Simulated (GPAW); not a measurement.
Here is a GPAW 26.7.0 calculation.

run.py

```python
from ase import Atoms
from ase.eos import EquationOfState
from ase.io import Trajectory
from ase.units import GPa
from gpaw import GPAW

atoms = Atoms(['Cd', 'Cd', 'Se', 'Se'],
              cell=[[4.3, 0.0, 0.0],
                    [-2.15, 3.7239092363, 0.0],
                    [0.0, 0.0, 7.02]],
              scaled_positions=[[0.6666666667, 0.3333333333, 0.5],
                                [0.3333333333, 0.6666666667, 0.0],
                                [0.6666666667, 0.3333333333, 0.885],
                                [0.3333333333, 0.6666666667, 0.385]],
              pbc=True)

traj = Trajectory('eos.traj', 'w')
volumes, energies = [], []
for x in [0.94, 0.96, 0.98, 1.0, 1.02, 1.04, 1.06]:
    a = atoms.copy()
    a.set_cell(atoms.cell * x**(1 / 3), scale_atoms=True)
    calc = GPAW(mode='fd',
                h=0.16,
                xc='PBE',
                kpts={'size': (5, 5, 3), 'gamma': True},
                occupations={'name': 'fermi-dirac', 'width': 0.05},
                nbands=31,
                convergence={'density': 1e-05, 'energy': 1e-05},
                maxiter=150,
                txt=f'eos-{x:.2f}.txt')
    a.calc = calc
    energies.append(a.get_potential_energy(force_consistent=True))
    volumes.append(a.get_volume())
    calc.write(f'eos-{x:.2f}.gpw')
    traj.write(a)
    print(f'{x:.2f} {volumes[-1]:10.4f} A^3 {energies[-1]:14.6f} eV', flush=True)

v0, e0, B = EquationOfState(volumes, energies, eos='birchmurnaghan').fit()
print(f'V0 = {v0:.4f} A^3, E0 = {e0:.6f} eV, B0 = {B / GPa:.2f} GPa')
```

Potentials or basis: GPAW PAW data sets (gpaw-data 1.2.1), fd.

The run is started by

```bash
$ OMP_NUM_THREADS=1 python run.py
```

(1) Predict the bulk modulus at fixed shape and positions.

(2) Predict the equilibrium volume.

Answers

(1) 47 GPa (rough).

(2) 29.68 Å³/atom (rough: see the caveat).

Caveat: the minimum lies near or beyond the end of the volumes run; the cell was scaled at fixed shape and fractional positions, which overstates the stiffness of a crystal with free parameters, most of all of layers and chains.

The PBE equation of state behind this (4 atoms in its input) took 9.5 min of wall time on one thread of Arm Neoverse V2. The host was shared, so the time is rough.
